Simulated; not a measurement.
Sr2HN (R-3m), two-dimensional strain map

These are results of DFT PBEsol, scalar-relativistic, plane waves, PAW, not measurements. The runs took a 420 eV cutoff, a Γ-centred 9×9×9 mesh and Gaussian smearing (0.05 eV). No spin polarisation. Energies are free energies at this smearing, counted from the undisturbed cell; pressure is positive in compression.

Zero of the scan (as given, not relaxed at this level; it stands at -1.8 GPa, and it needn't be the usual structure):

```xyz
4
Lattice="1.9067 1.1009 6.3023 -1.9067 1.1009 6.3023 0.0000 -2.2017 6.3023" Properties=species:S:1:pos:R:3 pbc="T T T"
Sr    0.0000    0.0000   14.3929
Sr    0.0000    0.0000    4.5139
H     0.0000    0.0000    0.0000
N     0.0000    0.0000    9.4534
```

The cell is strained by p along both x and y and by q along z, fractional coordinates fixed. Points are written (p, q).

Energy above the undisturbed cell in meV/atom (a dash: not computed):

```
 p \ q  -0.030  -0.015  0.000  0.015  0.030
-0.030     9.6     3.9    1.3    1.9    5.7
 0.000     0.0       –    0.0      –   10.9
 0.030    21.5       –   28.0      –   43.9
```

Pressure in GPa:

| p \ q | -0.030 | -0.015 | 0.000 | 0.015 | 0.030 |
| --- | --- | --- | --- | --- | --- |
| -0.030 | 4.0 | 2.9 | 1.8 | 0.8 | -0.1 |
| 0.000 | -0.1 | – | -1.8 | – | -3.2 |
| 0.030 | -3.3 | – | -4.5 | – | -5.6 |

Gap on the k-mesh in eV:

```
 p \ q  -0.030  -0.015  0.000  0.015  0.030
-0.030    1.93    1.88   1.83   1.78   1.72
 0.000    1.94       –   1.84      –   1.70
 0.030    1.89       –   1.80      –   1.66
```

Timing: 11 of the runs behind this (PBEsol single point; inputs of 4 atoms) needed 5.3 to 6.3 s of wall time each (median 5.7 s), on one thread (processor not recorded). Launch command: `dft run input.yaml --threads 1 --pin off --max-ram 1228MiB --backend cpu --events-out ev --progress --plain --runs-dir out`. The program was a development build.
